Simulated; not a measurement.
# TiS2 (P-3m1): phonons with LDA

Aim: the phonons of TiS2 with LDA.

All numbers are computed with an electronic-structure code; they aren't measurements. Logs are shortened: lines on timing, memory, paths and dates and some standing lists are left out, and cuts for length are marked.

**1. The crystal as given**

It takes space group P-3m1 (No. 164, trigonal). Conventional cell: a = 3.412 Å, b = 3.412 Å, c = 5.695 Å, α = 90.00°, β = 90.00°, γ = 120.00°. Around Ti (site symmetry -3m) lie 6 S at 2.43 Å. S (site symmetry 3m) has 3 Ti at 2.43 Å as nearest neighbours.

**2. Phonons, LDA**

Contents of input.yaml:

```yaml
crystal:
  lattice:
    - [3.412, 0.0, 0.0]
    - [-1.706, 2.9548786777, 0.0]
    - [0.0, 0.0, 5.695]
  atoms:
    - { symbol: Ti, position: [0.0, 0.0, 0.0] }
    - { symbol: S, position: [0.6666666667, 0.3333333333, 0.75] }
    - { symbol: S, position: [0.3333333333, 0.6666666667, 0.25] }
hamiltonian:
  xc: lda
  pseudopotentials: { kind: paw }
kpoints:
  mp_grid: { grid: [7, 7, 4] }
scf:
  occupations: { method: fermi_dirac, width: 0.05 }
phonons:
  method: dfpt
```

Potentials or basis: built-in PAW.

The run is started by

```bash
$ dft run input.yaml --threads 2 --pin off --max-ram 5632MiB --backend cpu --events-out ev --progress --plain --runs-dir out
```

Standard output:

```text
Warning: RAYON_NUM_THREADS=2 ignored (pool sized by the plan → 2); use --threads N
Engine: dft, x86_64-unknown-linux-gnu
Pseudopotentials: kind: paw
Pseudopotential: Ti, paw, valence charge 12, recommended cutoff 420 eV (normal), Ti.paw
Pseudopotential: S, paw, valence charge 6, recommended cutoff 420 eV (normal), S.paw
Functional definition: SPW92
  exchange = slater_x
  correlation = pw_c
Crystal: 3 atoms, lattice volume = 57.417 Å³
Basis set: ecut = 420 eV, 1123 PW (Γ), exchange–correlation on 48×48×80 points (8 copies of the dense FFT grid, shifted against one another)
Bands: 16, of which v1, the nominal top of the filled ones, is band 12 counted from 1 (11 counted from 0)
Symmetry: 12 space group operations
k-points: 60 of 196 (irreducible under 2 space group operations, time reversal used)
Non-local potential: Ti, projectors of the file, l = 0: 3, l = 1: 2, l = 2: 3, l = 3: 1
Non-local potential: S, projectors of the file, l = 0: 2, l = 1: 2, l = 2: 2
PAW form: soft (Blöchl's): semilocal exchange-correlation on the pseudo side does not see the compensation charge
PAW frozen core: Ti, regenerated for the run's functional, and the local potential with it (the file was generated under x = pbe(κ = 0.804, μ = 0.2195149727645171), c = pbe(β = 0.06672455060314922))
PAW frozen core: S, regenerated for the run's functional, and the local potential with it (the file was generated under x = pbe(κ = 0.804, μ = 0.2195149727645171), c = pbe(β = 0.06672455060314922))
PAW one-centre angular grid: Ti, 590 points (default); XC on 64 Gauss nodes
PAW one-centre angular grid: S, 110 points (default); XC on 64 Gauss nodes
Initial density: superposition of atomic densities (neutral atoms: chi_scale 0, normalization atom), corrected by the library's trained network
Initial wavefunctions: pseudopotential atomic-orbital guess
Functional: x = slater, c = lda
SCF iter   1: F=—  HF=-4193.404163 eV  |F-HF|=—  |Δ(HF+E_count)|=         —  Δρ=7.57e-3  dr2=5.30e-2  ethr=1.77e-3  ⟨swp⟩=5.0  Hψ=5143  notcnv=0
preconditioner: auto → Kerker (q_TF=auto, 2.359 Å⁻¹)  [metal: Δε(μ)=0.048 eV  Ē_g=6.866 eV  σ=0.050 eV  W_gap=0.24  n_scr=10 (ndim 8)  ℏωp=19.6 eV  f_vac=0.009  D(μ)=1.17/eV (n_scr^D=2)]
SCF iter   2: F=—  HF=-4193.399810 eV  |F-HF|=—  |Δ(HF+E_count)|=   4.35e-3  Δρ=4.73e-3  dr2=2.11e-2  ethr=2.21e-4  ⟨swp⟩=1.0  Hψ=1440  notcnv=0
SCF iter   3: F=—  HF=-4193.397271 eV  |F-HF|=—  |Δ(HF+E_count)|=   2.54e-3  Δρ=3.34e-4  dr2=7.53e-5  ethr=8.80e-5  ⟨swp⟩=1.4  Hψ=985  notcnv=0
SCF iter   4: F=—  HF=-4193.397270 eV  |F-HF|=—  |Δ(HF+E_count)|=   7.80e-7  Δρ=1.25e-4  dr2=1.67e-5  ethr=3.14e-7  ⟨swp⟩=2.0  Hψ=1435  notcnv=0
SCF iter   5: F=—  HF=-4193.397268 eV  |F-HF|=—  |Δ(HF+E_count)|=   2.28e-6  Δρ=4.15e-5  dr2=4.31e-6  ethr=6.96e-8  ⟨swp⟩=2.6  Hψ=1401  notcnv=0
SCF iter   6: F=—  HF=-4193.397267 eV  |F-HF|=—  |Δ(HF+E_count)|=   7.67e-7  Δρ=8.40e-6  dr2=8.78e-8  ethr=1.80e-8  ⟨swp⟩=2.4  Hψ=1262  notcnv=0
SCF iter   7: F=—  HF=-4193.397268 eV  |F-HF|=—  |Δ(HF+E_count)|=   1.66e-6  Δρ=2.45e-6  dr2=4.48e-9  ethr=3.66e-10  ⟨swp⟩=2.0  Hψ=1338  notcnv=0
SCF iter   8: F=—  HF=-4193.397268 eV  |F-HF|=—  |Δ(HF+E_count)|=  5.80e-10  Δρ=6.25e-7  dr2=3.48e-10  ethr=1.87e-11  ⟨swp⟩=1.7  Hψ=1301  notcnv=0
SCF iter   9: F=-4193.397268 eV  HF=-4193.397268 eV  |F-HF|=1.82e-12  |Δ(HF+E_count)|=  5.46e-12  Δρ=9.44e-8  dr2=5.91e-12  ethr=1.00e-12  ⟨swp⟩=4.1  Hψ=4385  notcnv=0
SCF 1 converged in 9 iterations: F = -4193.397268 eV  dr2 = 5.91e-12
DFPT response loops at Γ: preconditioner auto → Kerker (q_TF=auto, 2.359 Å⁻¹) (partly filled bands, converged f_vac=0.005); β = 1.00, the filter's whole step (`scf.mixing.beta` (0.50) is not read by the response loops under this deck's `scf.mixing.preconditioner`; to damp them name `kerker` or `kerker_dos`, under which they read `scf.mixing.beta`, and type it under 1.00, their step now; both keys bind the ground state too); Broyden in place of MSR1
SCF converged after 9 iterations
Free energy (F): -4193.397268 eV
Harris-Foulkes:  -4193.397268 eV  (|F-HF|=1.82e-12)
Internal energy: -4193.388681 eV  (E = F + TS)
E sigma→0 (E₀):  -4193.392975 eV
Entropy (-TS):   -0.008587 eV (-2.862 meV/atom)
Fermi energy:    7.543870 eV
--- Per-component energies (eV) ---
  E_band       = -217.322956
  E_kinetic    = 484.594015
  E_local      = -1574.474616  (includes V_loc(G=0)·N_el)
  E_nonlocal   = 68.688538
  E_hartree    = 640.826660
  E_xc         = -289.400135
  E_vxc        = -297.380362  (∫ρ·V_xc dr)
  E_paw        = -2135.154137  (= ΣΔE_a)
  E_vpaw       = -180.403948  (= ΣTr[D̂ρ^β])
  E_aug_tail   = 0.000115  (compensation charges beyond the density's cutoff)
  E_ewald      = -1389.101467
  E_core_change = 0.632345  (= ΣΔE_core)
  E_smearing   = -0.008587  (= −TS)
  E_closure    = 0.000000  (closes the sum)
  Σ components = -4193.397268   (vs F -4193.397268, Δ=0.00e0)
--- Band table (eV; the first three rows and the last of 60) ---
  k-point 0: bands = ["-49.4568", "-25.9980", "-25.9543", "-25.9543", "-6.1500", "-4.4413", "2.1812", "4.8013", "4.8013", "7.5604", "7.6565", "7.6565", "7.9995", "7.9995", "8.3932", "11.0108"]
  k-point 1: bands = ["-49.4568", "-25.9981", "-25.9543", "-25.9543", "-5.9994", "-4.7076", "2.7601", "4.8236", "4.8236", "6.3594", "7.5640", "7.5640", "7.9907", "7.9907", "8.8442", "11.1647"]
  k-point 2: bands = ["-49.4568", "-25.9982", "-25.9543", "-25.9543", "-5.7632", "-5.0508", "3.7431", "4.8467", "4.8467", "5.0622", "7.4767", "7.4767", "7.9803", "7.9803", "9.0084", "11.3200"]
  k-point 59: bands = ["-49.4457", "-26.0606", "-25.9923", "-25.9746", "-4.6990", "-4.3802", "3.0336", "3.5033", "4.6242", "4.8805", "5.2283", "5.7487", "8.3753", "8.8857", "9.2881", "10.6499"]
--- Phonons (Γ-DFPT): 4 representative perturbations + reference, on 60 of 196 k-points (Σ response iterations 12) ---
  k mesh reduced under 2 symmetry operations, with k and −k counted as one. Each operation leaves every solved perturbation unchanged. A smaller set is not used because it would not reduce the number of displacements times k-points to solve
  ASR residual: 9.082e-4 → 0.000e0 eV/Å²; symmetrization residual: 7.380e-6 eV/Å²
  ASR residual per site (eV/Å²): 9.08e-4 2.44e-5 2.44e-5
  Γ frequencies (cm⁻¹): 0.00 0.00 0.00 121.77 121.77 224.61 224.61 310.73 343.81
  non-analytic LO–TO correction: not included (Born effective charges unavailable; polar crystals: no LO–TO splitting at Γ)
```

Wall time 10 s (2 threads of Intel Xeon Platinum 8488C (Sapphire Rapids), shared host); peak memory 0.55 GiB.

What came out:

* Free energy: -4193.3973 eV
* Band gap on the k mesh: none (metal or under the smearing width)
* Highest phonon frequency at Γ: 344 cm⁻¹

Levels at points of the mesh, in eV from the Fermi level:
| k point | band 10 | band 11 | band 12 | band 13 | band 14 | band 15 |
| --- | --- | --- | --- | --- | --- | --- |
| (0.00, 0.00, 0.00) | 0.02 | 0.11 | 0.11 | 0.46 | 0.46 | 0.85 |
| (0.00, 0.00, -0.50) | -2.48 | -0.07 | -0.07 | 0.44 | 0.44 | 1.46 |

Phonon frequencies in cm⁻¹ (negative: imaginary):
```
              q point                    frequencies
(0.000, 0.000, 0.000)  0 0 0 122 122 225 225 311 344
```

Caveat: the PAW data sets come from PBE, with cores solved anew for the run's functional, which leaves a small shift of forces and pressure.
